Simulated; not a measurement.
# Debugging a calculation of TiCo3

The input below was meant for crystalline TiCo3, with PBE, plane waves and PAW.

```yaml
crystal:
  lattice:
    - [3.614, 0.0, 0.0]
    - [0.0, 3.614, 0.0]
    - [0.0, 0.0, 3.614]
  atoms:
    - { symbol: Ti, position: [0.0, 0.0, 0.0], spin: -0.44 }
    - { symbol: Co, position: [0.0, 0.5, 0.5], spin: 1.23 }
    - { symbol: Co, position: [0.5, 0.0, 0.5], spin: 1.23 }
    - { symbol: Co, position: [0.5, 0.5, 0.0], spin: 1.23 }
basis:
  ecutwfc: 420
kpoints:
  mp_grid: { grid: [1, 1, 1] }
hamiltonian:
  xc: pbe
scf:
  occupations: { method: gaussian, width: 0.1 }
output:
  forces: true
  stress: true
  eigenvalues: true
  populations: true
magnetization:
  spin_polarized: true
```

Command:

```bash
dft run input.yaml --threads 1 --pin off --max-ram 2560MiB --backend cpu --events-out ev --progress --plain --runs-dir out
```

The program printed (HF is the Harris–Foulkes energy, dr2 the density residual in eV):

```text
Bands: 41, of which v1, the nominal top of the filled ones, is band 32 counted from 1 (31 counted from 0)
Symmetry: 48 space group operations
Space group: Pm-3m (ITA 221), of the structure as read, at distance tolerance 3.6e-5 Å
k-points: 1
Initial density: superposition of atomic densities
Starting moments: Σ|m| = 4.13 μB on 4 of 4 sites
SCF iter   1: HF=-17872.062172 eV  Δρ=1.24e-1 (↑6.14e-2 ↓1.24e-1) dr2=2.60e0  dr2_m=3.10e0  M=6.916 μB ∫|m|=7.232 μB
spin=Collinear: Resta preconditioning applied to the charge; magnetization (m = ρ↑ − ρ↓) channel mixes plain (no charge-response kernel on spin).
SCF iter   2: HF=-17871.736247 eV  Δρ=4.36e-2 (↑4.36e-2 ↓3.78e-2) dr2=4.79e-1  dr2_m=5.90e-1  M=6.298 μB ∫|m|=6.568 μB
SCF iter   3: HF=-17873.999683 eV  Δρ=4.27e-2 (↑1.53e-2 ↓4.27e-2) dr2=5.56e-1  dr2_m=2.75e-1  M=5.213 μB ∫|m|=5.463 μB
SCF iter   4: HF=-17876.013224 eV  Δρ=4.30e-2 (↑9.01e-3 ↓4.30e-2) dr2=7.60e-1  dr2_m=1.77e-1  M=4.719 μB ∫|m|=4.963 μB
   ...
SCF iter  17: HF=-17877.203591 eV  Δρ=2.19e-6 (↑1.17e-6 ↓2.19e-6) dr2=4.30e-9  dr2_m=4.09e-10  M=1.418 μB ∫|m|=1.657 μB
SCF iter  18: HF=-17877.203591 eV  Δρ=2.74e-6 (↑8.69e-7 ↓2.74e-6) dr2=3.16e-9  dr2_m=7.71e-10  M=1.418 μB ∫|m|=1.657 μB
SCF iter  19: F=-17877.203591 eV  HF=-17877.203591 eV  Δρ=6.41e-6 (↑1.79e-6 ↓6.41e-6) dr2=1.60e-8  dr2_m=4.55e-9  M=1.418 μB ∫|m|=1.657 μB
SCF 1 converged in 19 iterations: F = -17877.203591 eV  dr2 = 1.60e-8
SCF converged after 19 iterations
Magnetization: 1.4182 μB (32.2091 up, 30.7909 down)
Absolute magnetization: 1.6568 μB (∫|ρ↑−ρ↓|, with the PAW one-centre terms)
Per-site moments (μB) at R_I (Å): [(-0.1107, 1.0541), (0.4874, 1.0541), (0.4874, 1.0541), (0.4874, 1.0541)]
Free energy (F): -17877.203591 eV
E sigma→0 (E₀):  -17877.148302 eV
Entropy (-TS):   -0.110578 eV (-27.645 meV/atom)
Fermi energy:    20.687829 eV
--- Forces (eV/Å), atoms counted from 1 ---
  atom   1  Ti     0.00000000    -0.00000000     0.00000000
  atom   2  Co    -0.00000000    -0.00000000     0.00000000
  atom   3  Co    -0.00000000    -0.00000000     0.00000000
  atom   4  Co    -0.00000000     0.00000000     0.00000000
--- Stress (GPa, compression-positive) ---
       -7.281762       0.000000       0.000000
        0.000000      -7.281762       0.000000
        0.000000       0.000000      -7.281762
  P = ⅓ Tr σ = -7.2818 GPa (-72.818 kbar)
```

Problem. The run converged, but its numbers aren't those of the intended crystal and state. Why?

Solution. The fault is one k-point for a metal. One point can't sample a Fermi surface. The cure is a converged mesh.

Mended input, as a difference (which also takes the starting moments of the reference run):

```diff
 crystal:
   atoms:
-    - { symbol: Ti, position: [0.0, 0.0, 0.0], spin: -0.44 }
-    - { symbol: Co, position: [0.0, 0.5, 0.5], spin: 1.23 }
-    - { symbol: Co, position: [0.5, 0.0, 0.5], spin: 1.23 }
-    - { symbol: Co, position: [0.5, 0.5, 0.0], spin: 1.23 }
+    - { symbol: Ti, position: [0.0, 0.0, 0.0], spin: -0.43 }
+    - { symbol: Co, position: [0.0, 0.5, 0.5], spin: 1.24 }
+    - { symbol: Co, position: [0.5, 0.0, 0.5], spin: 1.24 }
+    - { symbol: Co, position: [0.5, 0.5, 0.0], spin: 1.24 }
 kpoints:
-  mp_grid: { grid: [1, 1, 1] }
+  mp_grid: { grid: [12, 12, 12] }
```

The mended run converges, with no gap, site moments (μB) Ti -0.40, Co +1.12 (×3). The faulty run's energy lay 504 meV per atom higher. The faulty run also carried warnings: stability check not made.

Time of the mended run: 71 s on 1 thread of Intel(R) Xeon(R) Processor @ 2.50GHz (Skylake/Cascade Lake), with other jobs on the host, peak memory 0.61 GiB.